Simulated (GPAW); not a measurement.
# Ru (P6_3/mmc) in GPAW: further runs, part 2 of 2

GPAW 26.7.0. The steps go on from the part before.

**3. Relaxation of cell and atoms, PBEsol+D3**

The input, run.py:

```python
from ase import Atoms
from ase.calculators.mixing import SumCalculator
from ase.filters import FrechetCellFilter
from ase.io import write
from ase.optimize import BFGS
from dftd3.ase import DFTD3
from gpaw import GPAW, PW, setup_paths

setup_paths.insert(0, '.')

atoms = Atoms(['Ru', 'Ru'],
              cell=[[2.7058, 0.0, 0.0],
                    [-1.3529, 2.3432915376, 0.0],
                    [0.0, 0.0, 4.2819]],
              scaled_positions=[[0.6666666667, 0.3333333333, 0.75],
                                [0.3333333333, 0.6666666667, 0.25]],
              pbc=True)

calc = GPAW(mode=PW(600),
            xc='PBEsol',
            kpts={'size': (8, 8, 5), 'gamma': True},
            occupations={'name': 'fermi-dirac', 'width': 0.05},
            nbands=29,
            convergence={'density': 1e-05, 'forces': 0.0001},
            maxiter=150,
            txt='gpaw.txt')
atoms.calc = SumCalculator([calc, DFTD3(method='pbesol', damping='d3zero')])
opt = BFGS(FrechetCellFilter(atoms), trajectory='relax.traj', logfile='-')
done = opt.run(fmax=0.02, steps=60)
calc.write('gs.gpw')
write('result.traj', atoms)
print('Converged:', done)
print('Cell:', atoms.cell.cellpar().round(4))
print('Volume:', round(atoms.get_volume(), 4))
print(atoms.get_scaled_positions().round(5))
```

Potentials or basis: PAW data sets generated in the run's folder for this functional, pw.

Started as:

```
$ gpaw-setup -f PBEsol Ru
$ OMP_NUM_THREADS=1 python run.py
```

Results (log left out):

```
Free energy                            : -21.7638 eV
Relaxed volume                         : 13.01 Å³/atom
Relaxed cell                           : a = 2.669 Å, b = 2.669 Å, c = 4.220 Å, α = 90.00°, β = 90.00°, γ = 120.00°
Space group after relaxing (to 0.05 Å) : P6_3/mmc (No. 194)
Energy gained by relaxing              : 24.1 meV/atom
Ionic steps                            : 4
Pressure after relaxing                : 0.0 GPa
Band gap on the k mesh                 : none (metal or under the smearing width)
Dispersion energy per atom             : -0.463 eV
```

Stress tensor (GPa, compression positive):
```
-0.06  0.00  0.00
 0.00 -0.06  0.00
 0.00  0.00  0.10
```

The path:
| step | energy change (eV) | largest force (eV/Å) | pressure (GPa) | volume (Å³) |
| --- | --- | --- | --- | --- |
| 1 | 0.0000 | 0.0000 | -13.79 | 27.15 |
| 2 | -0.0406 | 0.0000 | -5.96 | 26.48 |
| 3 | -0.0482 | 0.0000 | 0.37 | 26.00 |
| 4 | -0.0483 | 0.0000 | -0.01 | 26.03 |

Final structure:
```
Ru
1.0
     2.66876    0.00000    0.00000
    -1.33438    2.31122    0.00000
     0.00000    0.00000    4.21954
Ru
2
Direct
  0.66667 0.33333 0.75000
  0.33333 0.66667 0.25000
```

Levels at points of the mesh, in eV from the Fermi level:
```csv
k point,band 12,band 13,band 14,band 15,band 16,band 17,band 18,band 19,band 20,band 21
"(0.00, 0.00, 0.00)",-2.75,-2.56,-2.02,-2.02,-1.48,-1.48,1.27,1.27,1.34,10.83
"(0.50, 0.50, 0.00)",-3.21,-2.18,-1.87,-1.59,1.55,2.00,2.07,4.31,6.45,11.51
```

Caveat: the real-space grid changes only in steps as the cell moves; pairwise dispersion overbinds metals, which lowers pressure and volume.

**4. Relaxation of cell and atoms, PBEsol+D3(BJ)**

run.py, as its differences from that of step 3:

```diff
@@ -26,3 +26,3 @@
             txt='gpaw.txt')
-atoms.calc = SumCalculator([calc, DFTD3(method='pbesol', damping='d3zero')])
+atoms.calc = SumCalculator([calc, DFTD3(method='pbesol', damping='d3bj')])
 opt = BFGS(FrechetCellFilter(atoms), trajectory='relax.traj', logfile='-')
```

Started as:

```
$ gpaw-setup -f PBEsol Ru
$ OMP_NUM_THREADS=1 python run.py
```

It converged, with:

```
Free energy                            : -22.0776 eV
Relaxed volume                         : 12.99 Å³/atom
Relaxed cell                           : a = 2.667 Å, b = 2.667 Å, c = 4.217 Å, α = 90.00°, β = 90.00°, γ = 120.00°
Space group after relaxing (to 0.05 Å) : P6_3/mmc (No. 194)
Energy gained by relaxing              : 26.5 meV/atom
Ionic steps                            : 4
Pressure after relaxing                : 0.0 GPa
Band gap on the k mesh                 : none (metal or under the smearing width)
Dispersion energy per atom             : -0.621 eV
```

Stress tensor (GPa, compression positive):
```
-0.06  0.00  0.00
 0.00 -0.06  0.00
 0.00  0.00  0.09
```

The path:
```csv
step,energy change (eV),largest force (eV/Å),pressure (GPa),volume (Å³)
1,0.0000,0.0000,-14.52,27.15
2,-0.0449,0.0000,-6.20,26.44
3,-0.0530,0.0000,0.40,25.95
4,-0.0531,0.0000,-0.01,25.98
```

Final structure:
```cif
data_structure
_symmetry_space_group_name_H-M 'P 1'
_symmetry_Int_Tables_number 1
_cell_length_a 2.6672
_cell_length_b 2.6672
_cell_length_c 4.2173
_cell_angle_alpha 90.000
_cell_angle_beta 90.000
_cell_angle_gamma 120.000
_cell_volume 25.98
loop_
_atom_site_label
_atom_site_type_symbol
_atom_site_fract_x
_atom_site_fract_y
_atom_site_fract_z
_atom_site_occupancy
Ru1 Ru 0.66667 0.33333 0.75000 1
Ru2 Ru 0.33333 0.66667 0.25000 1
```

Levels at points of the mesh, in eV from the Fermi level:
```csv
k point,band 14,band 15,band 16,band 17,band 18,band 19
"(0.00, 0.00, 0.00)",-2.03,-2.03,-1.48,-1.48,1.27,1.27
"(0.50, 0.50, 0.00)",-1.87,-1.60,1.55,2.00,2.08,4.32
```

Caveat: the real-space grid changes only in steps as the cell moves; pairwise dispersion overbinds metals, which lowers pressure and volume.

**5. Relaxation of cell and atoms, PBEsol+D3(BJ)+ATM**

run.py, as its differences from that of step 4:

```diff
@@ -26,3 +26,3 @@
             txt='gpaw.txt')
-atoms.calc = SumCalculator([calc, DFTD3(method='pbesol', damping='d3bj')])
+atoms.calc = SumCalculator([calc, DFTD3(damping='d3bj', params_tweaks=dict(method='pbesol', atm=True))])
 opt = BFGS(FrechetCellFilter(atoms), trajectory='relax.traj', logfile='-')
```

Started as:

```
$ gpaw-setup -f PBEsol Ru
$ OMP_NUM_THREADS=1 python run.py
```

The run converged. Its results:

```
Free energy                            : -21.9182 eV
Relaxed volume                         : 13.06 Å³/atom
Relaxed cell                           : a = 2.672 Å, b = 2.672 Å, c = 4.224 Å, α = 90.00°, β = 90.00°, γ = 120.00°
Space group after relaxing (to 0.05 Å) : P6_3/mmc (No. 194)
Energy gained by relaxing              : 20.4 meV/atom
Ionic steps                            : 4
Pressure after relaxing                : 0.0 GPa
Band gap on the k mesh                 : none (metal or under the smearing width)
Dispersion energy per atom             : -0.538 eV
```

Stress tensor (GPa, compression positive):
```
-0.04  0.00  0.00
 0.00 -0.04  0.00
 0.00  0.00  0.05
```

Step by step:
| step | energy change (eV) | largest force (eV/Å) | pressure (GPa) | volume (Å³) |
| --- | --- | --- | --- | --- |
| 1 | 0.0000 | 0.0000 | -12.80 | 27.15 |
| 2 | -0.0346 | 0.0000 | -5.40 | 26.53 |
| 3 | -0.0407 | 0.0000 | 0.31 | 26.10 |
| 4 | -0.0407 | 0.0000 | -0.01 | 26.12 |

Final structure:
```
CELL_PARAMETERS angstrom
2.67201 0.00000 0.00000
-1.33601 2.31403 0.00000
0.00000 0.00000 4.22438
ATOMIC_POSITIONS crystal
Ru 0.66667 0.33333 0.75000
Ru 0.33333 0.66667 0.25000
```

Levels at points of the mesh, in eV from the Fermi level:
```tsv
k point	band 13	band 14	band 15	band 16	band 17	band 18	band 19	band 20
(0.00, 0.00, 0.00)	-2.54	-2.01	-2.01	-1.47	-1.47	1.26	1.26	1.33
(0.50, 0.50, 0.00)	-2.17	-1.86	-1.58	1.54	1.99	2.06	4.29	6.42
```

Caveat: the real-space grid changes only in steps as the cell moves; pairwise dispersion overbinds metals, which lowers pressure and volume.

**6. Relaxation of cell and atoms, PBEsol+D4**

run.py, as its differences from that of step 5:

```diff
@@ -5,3 +5,3 @@
 from ase.optimize import BFGS
-from dftd3.ase import DFTD3
+from dftd4.ase import DFTD4
 from gpaw import GPAW, PW, setup_paths
@@ -26,3 +26,3 @@
             txt='gpaw.txt')
-atoms.calc = SumCalculator([calc, DFTD3(damping='d3bj', params_tweaks=dict(method='pbesol', atm=True))])
+atoms.calc = SumCalculator([calc, DFTD4(method='pbesol')])
 opt = BFGS(FrechetCellFilter(atoms), trajectory='relax.traj', logfile='-')
```

Potentials or basis: PAW data sets generated in the run's folder for this functional, pw.

Started as:

```
$ gpaw-setup -f PBEsol Ru
$ OMP_NUM_THREADS=1 python run.py
```

The run converged. Its results:

```
Free energy                            : -21.4753 eV
Relaxed volume                         : 13.14 Å³/atom
Relaxed cell                           : a = 2.677 Å, b = 2.677 Å, c = 4.233 Å, α = 90.00°, β = 90.00°, γ = 120.00°
Space group after relaxing (to 0.05 Å) : P6_3/mmc (No. 194)
Energy gained by relaxing              : 14.3 meV/atom
Ionic steps                            : 4
Pressure after relaxing                : 0.0 GPa
Band gap on the k mesh                 : none (metal or under the smearing width)
Dispersion energy per atom             : -0.314 eV
```

The path:
```tsv
step	energy change (eV)	largest force (eV/Å)	pressure (GPa)	volume (Å³)
1	0.0000	0.0000	-10.75	27.15
2	-0.0243	0.0000	-4.53	26.62
3	-0.0285	0.0000	0.22	26.26
4	-0.0286	0.0000	0.00	26.28
```

Final structure:
```
CELL_PARAMETERS angstrom
2.67748 0.00000 0.00000
-1.33874 2.31876 0.00000
0.00000 0.00000 4.23252
ATOMIC_POSITIONS crystal
Ru 0.66667 0.33333 0.75000
Ru 0.33333 0.66667 0.25000
```

Levels at points of the mesh, in eV from the Fermi level:
| k point | band 13 | band 14 | band 15 | band 16 | band 17 | band 18 | band 19 | band 20 |
| --- | --- | --- | --- | --- | --- | --- | --- | --- |
| (0.00, 0.00, 0.00) | -2.52 | -1.99 | -1.99 | -1.45 | -1.45 | 1.25 | 1.25 | 1.33 |
| (0.50, 0.50, 0.00) | -2.15 | -1.85 | -1.57 | 1.52 | 1.97 | 2.04 | 4.26 | 6.37 |

Caveat: the real-space grid changes only in steps as the cell moves; pairwise dispersion overbinds metals, which lowers pressure and volume.

**7. Summary**

| level | gap on the mesh (eV) | pressure (GPa) | relaxed volume (Å³/atom) |
| --- | --- | --- | --- |
| PBEsol | none | 0.1 | 13.26 |
| PBEsol+D3 | none | 0.0 | 13.01 |
| PBEsol+D3(BJ) | none | 0.0 | 12.99 |
| PBEsol+D3(BJ)+ATM | none | 0.0 | 13.06 |
| PBEsol+D4 | none | 0.0 | 13.14 |

Alike in all rows: task relaxation of cell and atoms; potentials or basis PAW data sets generated in the run's folder for this functional, pw; no spin polarisation; cell relaxed; k mesh 8 × 8 × 5; cutoff (eV) 600; smearing fermi-dirac 0.05 eV.

Caveats: the real-space grid changes only in steps as the cell moves; pairwise dispersion overbinds metals, which lowers pressure and volume (some runs).

Absolute energies hang on the potentials; compare differences alone.
